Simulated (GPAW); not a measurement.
MgS3:

```
S Mg
1.0
     4.23063    0.00000    0.00000
     0.00000    4.83045    0.00000
     0.00000    0.00000    3.66443
S Mg
3 1
Direct
  0.50000 0.50000 0.65472
  0.00000 0.00000 0.34525
  0.50000 0.00000 0.55686
  0.00000 0.50000 0.10984
```

The cell comes from a database or a generator and needn't be the stable form of this composition.

* Program: GPAW 26.7.0
* Task: relaxation of cell and atoms
* Functional: PBEsol
* Dispersion: D3(BJ)
* Potentials or basis: PAW data sets generated in the run's folder for this functional
* Cutoff: 800 eV
* Basis: pw
* k mesh: 4 × 4 × 5
* Occupations: fermi-dirac, width 0.05 eV
* Spin: no spin polarisation

At the start: pressure -4.3 GPa; volume 18.72 Å³/atom.

Task: Where does the relaxation end?

Result: Over 11 steps the energy falls by 44.9 meV/atom and the volume is 17.40 Å³/atom (-7.1 %); space group Pmm2 (No. 25, to 0.05 Å).

Step by step:
```
step  energy change (eV)  largest force (eV/Å)  pressure (GPa)  volume (Å³)
   1              0.0000                0.6695           -4.28        74.89
   2             -0.0314                0.5567           -4.00        74.49
   3             -0.1629                0.2963           -0.96        70.88
   4             -0.1662                0.2235           -0.86        70.81
   5             -0.1736                0.0860           -0.13        70.23
   6             -0.1742                0.0880           -0.10        70.18
   7             -0.1793                0.0382            0.05        69.54
   8             -0.1794                0.0300            0.00        69.58
   9             -0.1794                0.0251           -0.04        69.61
  10             -0.1795                0.0236           -0.06        69.62
  11             -0.1796                0.0185           -0.05        69.60
```

Final structure:
```
CELL_PARAMETERS angstrom
4.04650 0.00000 0.00000
0.00000 4.86301 0.00000
0.00000 0.00000 3.53708
ATOMIC_POSITIONS crystal
S 0.50000 0.50000 0.64087
S 0.00000 0.00000 0.33506
S 0.50000 0.00000 0.57735
Mg 0.00000 0.50000 0.11339
```

Caveat: the k mesh is coarse (spacing up to 0.37 Å⁻¹), so the values aren't converged; the real-space grid changes only in steps as the cell moves; pairwise dispersion overbinds metals, which lowers pressure and volume.

Timing: the PBEsol+D3(BJ) cell relaxation behind this (4 atoms in its input) needed 6.9 min of wall time on one thread of Arm Neoverse V1. The host was shared, so the time is rough.
